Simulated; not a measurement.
# TePd: the effect of functional

TePd:

```
Te Pd
1.0
     4.09598    0.00000    0.00000
    -2.04799    3.54723    0.00000
     0.00000    0.00000    5.59524
Te Pd
2 2
Direct
  0.66667 0.33333 0.75000
  0.33333 0.66667 0.25000
  0.00000 0.00000 0.50000
  0.00000 0.00000 0.00000
```

The cell isn't the ideal one: volume scaled by 0.96.

Alike in all runs:

```yaml
Program: an electronic-structure code
Task: single point
Potentials_or_basis: built-in PAW
k_mesh: 7 × 7 × 5
Occupations: fermi-dirac, width 0.05 eV
Spin: no spin polarisation
```

```csv
functional,cutoff,pressure (GPa)
LDA,420 eV (not typed: the program's choice for these potentials),1.5
PBEsol,420 eV (not typed: the program's choice for these potentials),4.4
r2SCAN,500 eV (not typed: the program's choice for these potentials),?
```

Problem. What does the run with functional r2SCAN give?

Solution. Pressure 8.5 GPa.

Caveats: the PAW data sets come from PBE, with cores solved anew for the run's functional, which leaves a small shift of forces and pressure.

Wall times with 4 atoms in the input: PBEsol single point, 3.9 s; LDA single point, 4.8 s; r2SCAN single point, 7.7 s. They ran on one thread of Intel Xeon at 2.3 GHz. This isn't a like-for-like benchmark. The hosts were shared, and the program was a development build.
